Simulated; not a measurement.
# Al2O3 (R-3c): Gd in place of Al, part 2 of 2

What happens around Gd in place of Al in Al2O3 (R-3c)? The defect sits in a supercell of 40 host atoms, whose cell is held.

DFT PBEsol, scalar-relativistic, plane waves, PAW. The steps go on from the part before.

## (4) The output, continued: Gd_Al, charge +0, atoms relaxed at the host's cell

Output, continued:

```text
  k-point 0 ↑: bands = ["-32.5948", "-11.7452", "-11.7257", "-11.0106", "-10.4071", "-9.6258", "-9.6189", "-9.5743", "-9.0504", "-8.9634", "-8.9402", "-8.5885", "-8.5531", "-8.5488", "-8.4104", "-8.2472", "-8.2460", "-8.2158", "-8.0930", "-8.0220", "-7.9270", "-7.8555", "-7.8156", "-7.7949", "-7.6539", "-7.4512", "-7.0105", "-6.8309", "1.8506", "1.8942", "1.9749", "2.1823", "2.5781", "2.6421", "2.6972", "2.6982", "2.7807", "2.9203", "3.1211", "3.1437", "3.2736", "3.4543", "3.4725", "3.7175", "4.0385", "4.1698", "4.2827", "4.3078", "4.3418", "4.3500", "4.5707", "4.7570", "4.7809", "4.8265", "5.0811", "5.0936", "5.4134", "5.6189", "5.6472", "5.7095", "5.8125", "5.9297", "5.9353", "5.9818", "6.0341", "6.0488", "6.1269", "6.2350", "6.2738", "6.4547", "6.5397", "6.5424", "6.7871", "6.8242", "6.8728", "6.9377", "6.9608", "6.9981", "7.0814", "7.1068", "7.1574", "7.1916", "7.2516", "7.2619", "7.2988", "7.4042", "7.4559", "7.6029", "7.6071", "7.7020", "7.8232", "7.8388", "7.8670", "7.9290", "7.9571", "8.0393", "8.0823", "8.1353", "8.2093", "8.2776", "8.2788", "8.3573", "8.4583", "8.5408", "8.8734", "8.8744", "8.9756", "15.4883", "15.6416", "15.7608", "16.0234", "17.3080", "17.3489", "17.4944", "17.7013", "17.9115", "17.9309", "18.0166", "18.1771", "18.1979", "18.5262", "18.7341", "18.7418", "18.9670", "19.0088", "19.0828", "19.3070", "19.4211", "19.4305", "19.7174", "20.0781", "20.2261", "20.2475", "20.3110", "20.4336", "20.4467", "20.5476", "20.5829", "20.7332", "20.9049", "20.9459", "21.0067", "21.0719", "21.1573", "21.1689", "21.2460", "21.4681"]
  k-point 1 ↑: bands = ["-32.5948", "-11.7492", "-11.7360", "-10.9745", "-10.3689", "-9.7739", "-9.6113", "-9.5734", "-9.0843", "-8.9822", "-8.8803", "-8.5561", "-8.5084", "-8.4804", "-8.3513", "-8.3203", "-8.2590", "-8.1699", "-8.1207", "-8.0382", "-7.9508", "-7.9182", "-7.8060", "-7.7336", "-7.6809", "-7.4174", "-6.9835", "-6.9032", "1.6686", "2.1237", "2.2401", "2.3019", "2.3608", "2.4599", "2.5102", "2.7056", "2.8155", "2.9132", "3.0709", "3.2263", "3.3241", "3.5366", "3.7152", "3.8127", "4.0323", "4.1092", "4.1541", "4.2083", "4.3031", "4.3440", "4.5143", "4.6963", "4.8929", "4.9794", "5.0740", "5.0946", "5.2224", "5.3016", "5.4354", "5.5509", "5.7319", "5.8099", "5.9569", "6.0527", "6.1044", "6.1866", "6.2979", "6.4203", "6.4601", "6.5024", "6.6501", "6.6745", "6.7040", "6.8053", "6.8676", "6.9461", "6.9814", "7.0075", "7.0801", "7.1207", "7.1569", "7.1914", "7.2373", "7.3585", "7.3706", "7.4468", "7.4691", "7.5080", "7.6053", "7.6549", "7.7523", "7.8233", "7.8402", "7.8906", "7.9467", "7.9973", "8.0504", "8.0966", "8.2044", "8.2673", "8.3325", "8.3896", "8.4791", "8.5261", "8.7815", "8.8899", "8.9807", "15.5550", "15.6903", "15.7393", "16.2022", "17.2148", "17.3343", "17.5545", "17.7729", "17.9349", "18.0970", "18.1880", "18.3042", "18.4350", "18.4862", "18.6384", "18.7711", "18.8735", "18.9760", "19.1382", "19.2778", "19.3487", "19.4096", "19.5766", "19.6431", "19.7581", "19.8267", "19.9864", "20.0218", "20.1260", "20.3489", "20.4574", "20.7639", "20.9090", "20.9765", "21.0623", "21.1963", "21.2874", "21.4347", "21.5530", "21.6369"]
  k-point 0 ↓: bands = ["-29.6264", "-10.7855", "-10.7103", "-10.5680", "-9.7350", "-9.5949", "-9.5214", "-9.4443", "-9.0422", "-8.8219", "-8.8102", "-8.5667", "-8.5447", "-8.5289", "-8.3903", "-8.2193", "-8.1680", "-8.0876", "-8.0376", "-8.0037", "-7.9239", "-7.8489", "-7.8028", "-7.7634", "-7.6411", "-6.7845", "-6.1688", "-6.0367", "1.8581", "1.9106", "1.9810", "2.1935", "2.5873", "2.6471", "2.7078", "2.7142", "2.7957", "2.9265", "3.1358", "3.1546", "3.2927", "3.4680", "3.4904", "3.7675", "4.0685", "4.1804", "4.2964", "4.3266", "4.3701", "4.3756", "4.5962", "4.7937", "4.7952", "4.8805", "5.1148", "5.1452", "5.4363", "5.6417", "5.6606", "5.7462", "5.8325", "5.9421", "5.9827", "6.0044", "6.0522", "6.0610", "6.1464", "6.2767", "6.3116", "6.4830", "6.5571", "6.6209", "6.8071", "6.9126", "6.9222", "6.9672", "7.0113", "7.0661", "7.0980", "7.1355", "7.2276", "7.2487", "7.2860", "7.3130", "7.3841", "7.4410", "7.5219", "7.6723", "7.7177", "7.7848", "7.9243", "7.9409", "8.0184", "8.0249", "8.0586", "8.1770", "8.2792", "8.2934", "8.6731", "8.7892", "13.2030", "13.2769", "13.2827", "13.3478", "13.3892", "13.3922", "13.3992", "15.5542", "16.2337", "16.3903", "16.5463", "17.4511", "17.4712", "17.5596", "17.7558", "17.9615", "18.0030", "18.0808", "18.2688", "18.2818", "18.6648", "18.7831", "18.9345", "19.0517", "19.0843", "19.2475", "19.3417", "19.6506", "19.6713", "19.7903", "20.0913", "20.2434", "20.2660", "20.3832", "20.4547", "20.4823", "20.5888", "20.6065", "20.7753", "20.9336", "20.9881", "21.0514", "21.1048", "21.1945", "21.2396", "21.2756", "21.4880"]
  k-point 1 ↓: bands = ["-29.6263", "-10.8596", "-10.7554", "-10.2744", "-9.9535", "-9.6645", "-9.5188", "-9.4401", "-9.0181", "-8.8069", "-8.7421", "-8.5413", "-8.4927", "-8.4667", "-8.3270", "-8.2995", "-8.2359", "-8.1586", "-8.0838", "-8.0125", "-7.9233", "-7.8848", "-7.7705", "-7.6735", "-7.6468", "-6.7715", "-6.1458", "-6.0893", "1.6785", "2.1348", "2.2506", "2.3081", "2.3722", "2.4713", "2.5236", "2.7148", "2.8324", "2.9291", "3.0876", "3.2408", "3.3453", "3.5525", "3.7443", "3.8298", "4.0592", "4.1230", "4.1702", "4.2281", "4.3238", "4.3708", "4.5454", "4.7317", "4.9262", "5.0076", "5.0896", "5.1293", "5.2543", "5.3393", "5.4735", "5.5759", "5.7595", "5.8270", "5.9831", "6.0799", "6.1342", "6.2132", "6.3300", "6.4493", "6.5058", "6.5348", "6.6761", "6.7224", "6.7383", "6.8338", "6.8977", "6.9866", "7.0101", "7.0445", "7.1110", "7.1614", "7.1897", "7.2514", "7.3012", "7.4273", "7.4407", "7.5222", "7.5499", "7.6373", "7.7106", "7.7485", "7.8080", "7.8489", "7.9242", "8.0037", "8.0651", "8.2187", "8.3618", "8.4379", "8.4922", "8.7016", "13.2052", "13.2795", "13.2826", "13.3475", "13.3871", "13.3911", "13.4067", "15.7445", "16.2668", "16.3286", "16.6841", "17.3100", "17.3898", "17.6246", "17.9327", "18.1235", "18.1507", "18.2446", "18.3660", "18.5078", "18.5889", "18.7153", "18.8502", "18.9608", "19.0879", "19.2024", "19.3599", "19.3945", "19.5062", "19.6375", "19.7306", "19.8528", "19.9539", "20.0343", "20.0982", "20.2318", "20.4430", "20.5448", "20.7860", "20.9358", "21.0358", "21.1056", "21.2317", "21.3183", "21.4610", "21.5926", "21.6734"]
--- Relaxed structure (7 steps of the walk, 7 accepted, 0 SCFs on fresh bases) ---
  F+E_penalty+E_count = -30617.10863266 eV   max|allowed force component| = 9.686e-3 eV/Å
  atoms:
    - { symbol: Gd, position: [0.1159555016633713, 0.1159555016633713, 0.1159555016633713] }
    - { symbol: Al, position: [0.6466029834413562, 0.6439602386140507, 0.14937955863252517] }
    - { symbol: Al, position: [0.6439602386140508, 0.14937955863252528, 0.6466029834413562] }
    - { symbol: Al, position: [0.14937955863252517, 0.6466029834413562, 0.6439602386140505] }
    - { symbol: Al, position: [0.34640647490226345, 0.34640647490226345, 0.34640647490226345] }
    - { symbol: Al, position: [0.8454816979498303, 0.8455307362136064, 0.3608272465452208] }
    - { symbol: Al, position: [0.8455307362136066, 0.36082724654522075, 0.8454816979498303] }
    - { symbol: Al, position: [0.3608272465452207, 0.8454816979498305, 0.8455307362136064] }
    - { symbol: Al, position: [0.6495331067593987, 0.6495331067593987, 0.6495331067593987] }
    - { symbol: Al, position: [0.155004092778916, 0.14732973837374788, 0.6402612888279497] }
    - { symbol: Al, position: [0.14732973837374785, 0.6402612888279497, 0.15500409277891594] }
    - { symbol: Al, position: [0.6402612888279497, 0.155004092778916, 0.14732973837374788] }
    - { symbol: Al, position: [0.8529283804353132, 0.8529283804353132, 0.852928380435313] }
    - { symbol: Al, position: [0.3564094928293682, 0.3564855605291193, 0.8453364901456201] }
    - { symbol: Al, position: [0.3564855605291193, 0.8453364901456204, 0.3564094928293683] }
    - { symbol: Al, position: [0.8453364901456204, 0.3564094928293682, 0.3564855605291193] }
    - { symbol: O, position: [0.40545737494460826, 0.5997098590121737, 0.749313144785398] }
    - { symbol: O, position: [0.9127920346996993, 0.09962732372876781, 0.7607042749210791] }
    - { symbol: O, position: [0.8966634129430204, 0.5960246039779499, 0.25194724830079734] }
    - { symbol: O, position: [0.4100240915538148, 0.09089509035330809, 0.2586646647911777] }
    - { symbol: O, position: [0.4069851436106468, 0.25718803128260165, 0.586629064580483] }
    - { symbol: O, position: [0.9033326868778468, 0.7460812468530401, 0.6041484495010829] }
    - { symbol: O, position: [0.8637752101579845, 0.2861071216088096, 0.09530638173649769] }
    - { symbol: O, position: [0.40556015843214965, 0.7576396100951972, 0.09799118261020506] }
    - { symbol: O, position: [0.5997098590121733, 0.7493131447853979, 0.4054573749446082] }
    - { symbol: O, position: [0.09089509035330803, 0.2586646647911777, 0.4100240915538148] }
    - { symbol: O, position: [0.0996273237287677, 0.760704274921079, 0.9127920346996992] }
    - { symbol: O, position: [0.5960246039779501, 0.2519472483007975, 0.8966634129430204] }
    - { symbol: O, position: [0.7493131447853979, 0.405457374944608, 0.5997098590121733] }
    - { symbol: O, position: [0.25194724830079746, 0.8966634129430204, 0.5960246039779497] }
    - { symbol: O, position: [0.25866466479117767, 0.4100240915538148, 0.09089509035330809] }
    - { symbol: O, position: [0.760704274921079, 0.9127920346996992, 0.09962732372876792] }
    - { symbol: O, position: [0.25718803128260176, 0.5866290645804831, 0.4069851436106469] }
    - { symbol: O, position: [0.7576396100951974, 0.09799118261020495, 0.40556015843214993] }
    - { symbol: O, position: [0.7460812468530402, 0.6041484495010832, 0.903332686877847] }
    - { symbol: O, position: [0.28610712160880963, 0.09530638173649775, 0.8637752101579843] }
    - { symbol: O, position: [0.586629064580483, 0.4069851436106468, 0.25718803128260165] }
    - { symbol: O, position: [0.09530638173649764, 0.8637752101579845, 0.2861071216088095] }
    - { symbol: O, position: [0.09799118261020506, 0.40556015843214993, 0.7576396100951973] }
    - { symbol: O, position: [0.604148449501083, 0.9033326868778468, 0.7460812468530399] }
--- Löwdin populations: 40 sites ---
  site symbol       q [e]    m [muB]
     0     Gd     17.1259     6.9241
     1     Al      1.7237     0.0003
     2     Al      1.7237     0.0003
     3     Al      1.7237     0.0003
     4     Al      1.7484    -0.0001
     5     Al      1.7364     0.0006
     6     Al      1.7364     0.0006
     7     Al      1.7364     0.0006
     8     Al      1.7247     0.0000
     9     Al      1.7298     0.0006
    10     Al      1.7298     0.0006
    11     Al      1.7298     0.0006
    12     Al      1.7530    -0.0001
    13     Al      1.7344    -0.0001
    14     Al      1.7344    -0.0001
    15     Al      1.7344    -0.0001
    16      O      6.7823     0.0001
    17      O      6.7666     0.0012
    18      O      6.7841     0.0002
    19      O      6.7433     0.0070
    20      O      6.7869     0.0007
    21      O      6.7828     0.0001
    22      O      6.6907     0.0125
    23      O      6.7731     0.0019
    24      O      6.7823     0.0001
    25      O      6.7433     0.0070
    26      O      6.7666     0.0012
    27      O      6.7841     0.0002
    28      O      6.7823     0.0001
    29      O      6.7841     0.0002
    30      O      6.7433     0.0070
    31      O      6.7666     0.0012
    32      O      6.7869     0.0007
    33      O      6.7731     0.0019
    34      O      6.7828     0.0001
    35      O      6.6907     0.0125
    36      O      6.7869     0.0007
    37      O      6.6907     0.0125
    38      O      6.7731     0.0019
    39      O      6.7828     0.0001
  spilling = 0.007466 (of n_electrons = 207.000000)
--- Occupation matrices: 1 shell (Löwdin-built; ε = 2.00e-2, provisional) ---
  Gd0 f_4F: site group C3 (3)
  Gd0 f_4F up     Tr n = 6.9896  λ = 0.995 0.999 0.999 0.999 0.999 0.999 0.999  [7× z3 0.14 E(0.57)]
  Gd0 f_4F dn     Tr n = 0.1726  λ = 0.010 0.018 0.020 0.020 0.028 0.028 0.047  [7× z3 0.14 E(0.57)]
  Tr n, λ and their labels are of the run-group-symmetrised matrices; stabiliser: 3 of 6 elements of G0×{1,Θ} (closed), max defect 2.1e-15 at τ = 4.2e-3
```

It took 37 s on 8 threads of Arm Neoverse V2, shared host; peak memory 1.3 GiB.

The steps of the relaxation:

```csv
step,energy from step 1 (eV/cell),largest force component (eV/Å)
1,0.0000,9.3867
2,-5.3768,2.3018
3,-6.1916,0.8904
4,-6.3372,0.4515
5,-6.3986,0.1050
6,-6.4052,0.0375
7,-6.4056,0.0097
```

Step 1 is the start.

The atom that moved most is Gd1, by 0.42 Å.

It ends with free energy -30617.109 eV, gap on the mesh 4.22 eV, cell moment 7.00 μB.

Density in a lattice plane of the grid's cell (edges 7.01 and 7.01 Å, at 0.095 of the third edge), which holds Gd and O.

Ten even steps from '0' (0.06 e/Å³) to '9' (11.74 e/Å³):
```
000000110000000000000000
000001443100000000000000
000002454100000000000110
100001232000000000001343
100000000000000000001464
100000000000000000000232
000000000000000000000000
000000000000000000000000
000000000000000000000000
000000000000000000100000
000000000000000013431000
000000000000000014652000
000000000110000002331000
000000001342000000000000
000000002564100000000000
023321001232100000000000
148962000000000000000000
148973000000000000000000
024541000000000000000000
001110000000000000000000
```
Columns run along the first of these edges and rows up along the second, over one cell in 24 and 20 even steps from the bottom left corner. Atoms in the plane (fractional): Gd at (0.12, 0.12), O at (0.91, 0.76), O at (0.41, 0.26), O at (0.76, 0.41), O at (0.29, 0.86).

ELF in the same plane.

Ten even steps from ' ' (0.01) to '@' (0.86):
```
    ....::**%%@@@@##::    ::==--::          ..  
::    ::##@@##**%%@@++..  ::----::    ..--++**++
##--  --%%@@**==%%@@**..  ..::::..    ==%%@@@@@@
@@**..::##@@@@%%@@%%++..    ........::**@@%%**%%
@@%%--..==##%%%%##==..    ......  ..--%%@@**--##
@@%%--    ..::::..        ....      ==##@@@@%%@@
%%**..        ......::::::..        ..==**%%%%%%
--..        ......::====--..      ........::--==
  ......  ........::----::..  ::++####++::      
  ::----....          ..    ..**@@@@@@@@##--    
..--====::..                ::##@@%%##%%@@##::  
  ::----::    ..--++++==..  ..**@@##--**@@%%--  
  ........  ..==%%@@@@%%**::  ++@@@@%%%%@@##--  
    ..      ::##@@%%##%%@@++..::##%%@@%%##==..  
::++****==....##@@**--##@@%%--..::====--..      
**@@@@@@@@**::==@@@@%%@@@@%%::      ....      ..
%%@@%%**@@@@++..++%%@@@@%%++      ........    --
%%@@##++%%@@**....--++++==..      ::::......  ::
**@@@@@@@@##--..          ........::::..      ..
::**%%##++--::====::      ::--::....            
```
Columns run along the first of these edges and rows up along the second, over one cell in 24 and 20 even steps from the bottom left corner. Atoms in the plane (fractional): Gd at (0.12, 0.12), O at (0.91, 0.76), O at (0.41, 0.26), O at (0.76, 0.41), O at (0.29, 0.86).

Both are smooth fields of the valence electrons: close to the nuclei they are not physical.

Spin density (up less down) in a lattice plane of the grid's cell (edges 7.01 and 7.01 Å, at 0.095 of the third edge), which holds Gd and O.

Ten even steps from ' ' (-0.02 e/Å³) to '@' (11.23 e/Å³):
```
                                                
                                                
                                                
                                                
                                                
                                                
                                                
                                                
                                                
                                                
                                                
                                                
                                                
                                                
                                                
    ....                                        
  ::**%%==                                      
  ::##@@++..                                    
    ::--::                                      
                                                
```
Columns run along the first of these edges and rows up along the second, over one cell in 24 and 20 even steps from the bottom left corner. Atoms in the plane (fractional): Gd at (0.12, 0.12), O at (0.91, 0.76), O at (0.41, 0.26), O at (0.76, 0.41), O at (0.29, 0.86).

Maxima of ELF outside the ion cores: 0.87 on the O–Al line, 0.7 Å from O; 0.86 in the shell around O, 0.6 Å from O.

## (5) The neighbours

| state | neighbours of the first change (round the atom where it ends) | largest move from the ideal sites (Å) | cell moment (μB) | gap on the mesh (eV) |
| --- | --- | --- | --- | --- |
| ideal sites | 3 O at 1.86, 3 O at 1.97 Å |  | 0.00 |  |
| charge 0 | 3 O at 2.07, 3 O at 2.35 Å | 0.42 | 7.00 | 4.22 |

## (6) What came out

This closing draws on all 2 parts.

| quantity | value |
| --- | --- |
| formation energy, neutral | 1.72 eV |
| largest move, neutral | 0.42 Å |

With atoms taken from and given to the elements' standard states, the neutral defect costs 1.72 eV; that is one limit of the chemical potentials, and it holds no correction for gases. In the neutral cell the 6 nearest neighbours move out by 0.29 Å on average. A cell of 40 atoms is small: the defect feels its images, and no test of size was made. No Hubbard term acts on the 4f shell of Gd, so its valence, moment and levels hold for this functional alone. The electronic state reached may lie above the lowest one, which would shift these energies. Spin–orbit coupling is left out.
